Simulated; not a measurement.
# Field gradients of KSn₂Au₄ from run to run

Cell of run 1: a structure deposited in the COD, atoms as given.

```cif
data_KSn2Au4
_symmetry_space_group_name_H-M 'I-4c2'
_symmetry_Int_Tables_number 120
_cell_length_a 8.8470
_cell_length_b 8.8470
_cell_length_c 8.1780
_cell_angle_alpha 90.000
_cell_angle_beta 90.000
_cell_angle_gamma 90.000
loop_
_atom_site_label
_atom_site_type_symbol
_atom_site_symmetry_multiplicity
_atom_site_Wyckoff_symbol
_atom_site_fract_x
_atom_site_fract_y
_atom_site_fract_z
K K 4 d 0.0000 0.5000 0.0000
Sn Sn 8 e 0.3560 0.3560 0.2500
Au Au 16 i 0.1452 0.1575 0.0851
```

One atom of each set is listed; the run and its k-mesh use a cell of 14 atoms with edges of 7.47, 7.47, 7.47 Å.

Relaxed positions (PBE, cell held):

K (0.0000, 0.5000, 0.0000)
Sn (0.3554, 0.3554, 0.2500)
Au (0.1446, 0.1563, 0.0838)

All runs are DFT with the program (plane waves and PAW, scalar-relativistic unless spin–orbit coupling is named, Γ-centred meshes, Fermi–Dirac smearing where given) in this cell.

Run 1: PBE, gradients read without the response of the cores, atoms as given; 420 eV, 6×6×6 k-points, smearing 0.05 eV.
Run 2: PBE, gradients read without the response of the cores, atoms relaxed; 420 eV, 6×6×6 k-points, smearing 0.05 eV.
Run 3: r2SCAN, gradients read without the response of the cores, at the relaxed atoms; 500 eV, 6×6×6 k-points, smearing 0.05 eV.

| run | K V_zz (η) | Sn V_zz (η) | Au V_zz (η) |
| --- | --- | --- | --- |
| 1 | 3.70 (0.23) | -14.63 (0.06) | -15.26 (0.77) |
| 2 | 3.71 (0.22) | -15.01 (0.06) | -14.45 (0.78) |
| 3 | ? | ? | ? |

V_zz in 10²¹ V/m².

Q: Estimate the row of run 3.

A: K: 3.72 (0.23); Sn: -14.90 (0.16); Au: -17.24 (0.73). It lies nearest to run 1, from whose tensors on these sites it differs by 2.12 at most (largest principal value of the difference, on Au). Taken one at a time, the functional (r2SCAN with its higher cutoff) moves the tensors on these sites by up to 2.80 (largest principal value of the change, on Au), the positions of the atoms (as given or relaxed) by 0.94 (Au).

Leaving out spin–orbit coupling shifts gradients on Au by a few per cent in wide-gap crystals, and can shift them far more where the calculated gap is small or absent, as here. In runs 1, 2, 3 there is no gap above 0.1 eV, so the gradients can move by 10 % or more with the k-mesh. The cell isn't the equilibrium one in runs 1, 2 (calculated pressure 5, 5 GPa), and the entry's cell may itself be off.

Time and hardware: 3 timed runs behind this (inputs of 14 atoms) took 6 to 15 min of wall time each, on one thread of AMD EPYC (Zen 3). Launch command: `dft run input.yaml --threads 1 --pin off --max-ram 3072MiB --backend cpu --events-out ev --progress --plain --runs-dir out`. The hosts were shared with other jobs. The program was a development build.
